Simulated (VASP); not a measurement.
MnPt:

```
Pt Mn
1.0
     2.83000    0.00000    0.00000
     0.00000    2.83000    0.00000
     0.00000    0.00000    3.66000
Pt Mn
1 1
Direct
  0.50000 0.50000 0.50000
  0.00000 0.00000 0.00000
```

* Program: VASP 6.6.1
* Task: relaxation of cell and atoms
* Functional: TPSS
* Potentials or basis: VASP PAW PBE potentials, release 64 (Pt, Mn_pv)
* Cutoff: 600 eV
* k mesh: 9 × 9 × 7
* Occupations: methfessel-paxton, width 0.1 eV
* Spin: collinear spin, ferromagnetic start
* Starting moments: [0.0, 4.0] μB

At the start: pressure 0.5 GPa; volume 14.66 Å³/atom.

**Question.** Where does the relaxation end?

**Answer.** Over 7 steps the energy falls by 26.7 meV/atom and the volume is 14.76 Å³/atom (+0.7 %); space group P4/mmm (No. 123, to 0.05 Å); moment 4.45 μB per cell.

Step by step:
```tsv
step	energy change (eV)	largest force (eV/Å)	pressure (GPa)	volume (Å³)
1	0.0000	0.0000	0.47	29.31
2	-0.0234	0.0000	-0.05	29.49
3	-0.0499	0.0000	-1.68	29.78
4	-0.0513	0.0000	-2.00	29.85
5	-0.0404	0.0000	4.92	28.78
6	-0.0533	0.0000	-0.15	29.54
7	-0.0534	0.0000	-0.02	29.51
```

Final structure:
```
CELL_PARAMETERS angstrom
2.94086 0.00000 0.00000
0.00000 2.94086 0.00000
0.00000 0.00000 3.41229
ATOMIC_POSITIONS crystal
Pt 0.50000 0.50000 0.50000
Mn 0.00000 0.00000 0.00000
```

Caveat: the PAW data sets were made with another functional, which shifts forces and pressure a little.

The TPSS cell relaxation behind this (2 atoms in its input) took 7.7 min (wall time) on one MPI rank of Intel Xeon 6975P-C (Granite Rapids). Launch command: `mpirun -np 1 vasp_std > vasp.out`. The host was shared, so the time is rough.
